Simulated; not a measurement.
Computed with DFT PBE, scalar-relativistic, plane waves, PAW. Settings: cutoff 420 eV, Γ-centred meshes spaced at most about 0.3 Å⁻¹, and about 0.25 Å⁻¹ or finer for metals (2π included), Gaussian smearing. Collinear spin in cells that started with moments and kept them past the coarse steps, no spin elsewhere.

Temperature and zero-point effects are left out. Lower structures may exist.

**Question.** Which of these relaxed structures of AlRu is the lowest in energy?
A.

```
Al Ru
1.0
     0.00000    3.04887    3.04887
     3.04887    0.00000    3.04887
     3.04887    3.04887    0.00000
Al Ru
2 2
Direct
  0.00000 0.00000 0.00000
  0.25000 0.25000 0.25000
  0.75000 0.75000 0.75000
  0.50000 0.50000 0.50000
```

B.

```
Al Ru
1.0
     3.00373    0.00000    0.00000
     0.00000    3.00373    0.00000
     0.00000    0.00000    3.00373
Al Ru
1 1
Direct
  0.00000 0.00000 0.00000
  0.50000 0.50000 0.50000
```

C.

```
Al Ru
1.0
     2.89595    0.00000    0.00000
    -1.44798    2.50797    0.00000
     0.00000    0.00000    3.88940
Al Ru
1 1
Direct
  0.00000 0.00000 0.00000
  0.66667 0.33333 0.50000
```

D.

```
Al Ru
1.0
     0.00000    2.49091    2.49091
     2.49091    0.00000    2.49091
     2.49091    2.49091    0.00000
Al Ru
1 1
Cartesian
  2.4909 2.4909 2.4909
  0.0000 0.0000 0.0000
```

**Answer.** B. It has the caesium chloride type, space group Pm-3m (No. 221); the next, C, with space group P-6m2 (No. 187), lies 172 meV/atom higher. Counting all near atoms (those within 1.25 times the shortest distance at each site; a plus sign parts nearer from farther groups), the lowest has Al 8+6, Ru 8+6 and the next has Al 6+6, Ru 6+6.

The Pm-3m cell at 13.6 Å³/atom was relaxed from a cell as deposited in COD. Cells relaxed within their symmetry can be saddle points. Some types were kept out of the candidates beforehand, so the set may lack a known form.

Run times: 4 of the runs behind this (PBE cell relaxation; inputs of 2 to 4 atoms) needed 21 to 79 s of wall time each, on one thread of Intel Xeon Platinum 8259CL (Skylake/Cascade Lake). Launch command: `dft run input.yaml --threads 1 --pin off --max-ram 2560MiB --backend cpu --events-out ev --progress --plain --runs-dir out`. The hosts were shared with other jobs. The program was a development build.
